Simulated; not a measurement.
**Response of NaHg₂ to small distortions**

```yaml
crystal:
  lattice:
    - [5.02900, 0.00000, 0.00000]
    - [-2.51450, 4.35524, 0.00000]
    - [0.00000, 0.00000, 3.23040]
  atoms:
    - { symbol: Na, position: [0.00000, 0.00000, 0.00000] }
    - { symbol: Hg, position: [0.33333, 0.66667, 0.50000] }
    - { symbol: Hg, position: [0.66667, 0.33333, 0.50000] }
```

Atoms are numbered in the order listed.

The conventional cell has a = 5.029 Å, b = 5.029 Å, c = 3.230 Å, α = 90.00°, β = 90.00°, γ = 120.00°. Na (atom 1) has 2 Na at 3.23 Å and 12 Hg at 3.32 Å as nearest neighbours. Hg (atom 2) is surrounded by 5 Hg at 2.90 to 3.23 Å and 6 Na at 3.32 Å.

The cell is COD entry 2310236, as deposited and not checked against the literature; nothing was relaxed.

Spin–orbit coupling is left out, though it moves levels of the heavy atoms by tenths of an eV or more.

Computed with DFT, PBEsol, all-electron PAW with datasets made for the crystal, scalar-relativistic.

Numerical set-up: a Γ-centred 8×8×10 k mesh, Fermi–Dirac smearing of 0.05 eV, cutoff 260 eV (chosen by the program for this cell), no spin polarisation.

The unchanged cell is at -0.14 GPa.

In a metal, stresses and small energies carry noise from the k mesh.

x, y and z are the Cartesian axes of the cell as listed; fractional coordinates follow a strain, and an engineering shear is twice the off-diagonal strain component.

With equal xy, yz and zx engineering shear strains of -2 %: energy change under 1 meV/atom; stress change (xx, yy, zz, yz, xz, xy) 0.01, -0.01, 0.02, 0.13, 0.13, 0.42 GPa, compression positive; change of the force on Hg2 (0.062, 0.002, -0.002) eV/Å.

With equal xy, yz and zx engineering shear strains of -1 %: energy change under 1 meV/atom; stress change (xx, yy, zz, yz, xz, xy) 0.00, 0.00, 0.01, 0.05, 0.05, 0.20 GPa, compression positive; change of the force on Hg2 (0.032, 0.001, -0.001) eV/Å.

Q: With this change (equal xy, yz and zx engineering shear strains of +1 %), what becomes of the energy and stress and forces?

A: Energy change under 1 meV/atom; stress change (xx, yy, zz, yz, xz, xy) 0.00, -0.01, 0.01, -0.05, -0.05, -0.19 GPa, compression positive; change of the force on Hg2 (-0.032, 0.001, -0.001) eV/Å.

Q: With this change (equal xy, yz and zx engineering shear strains of +2 %), what becomes of the energy and stress and forces?

A: Energy change under 1 meV/atom; stress change (xx, yy, zz, yz, xz, xy) 0.01, -0.01, 0.02, -0.12, -0.11, -0.40 GPa, compression positive; change of the force on Hg2 (-0.063, 0.002, -0.002) eV/Å.

Cost: 5 timed runs behind this (inputs of 3 atoms) took 24 to 71 s of wall time each (median 69 s), on one thread of Arm Neoverse V1. Launch command: `dft run input.yaml --threads 1 --pin off --max-ram 4096MiB --backend cpu --events-out ev --progress --plain --runs-dir out`. The hosts were shared with other jobs. The program was a development build.
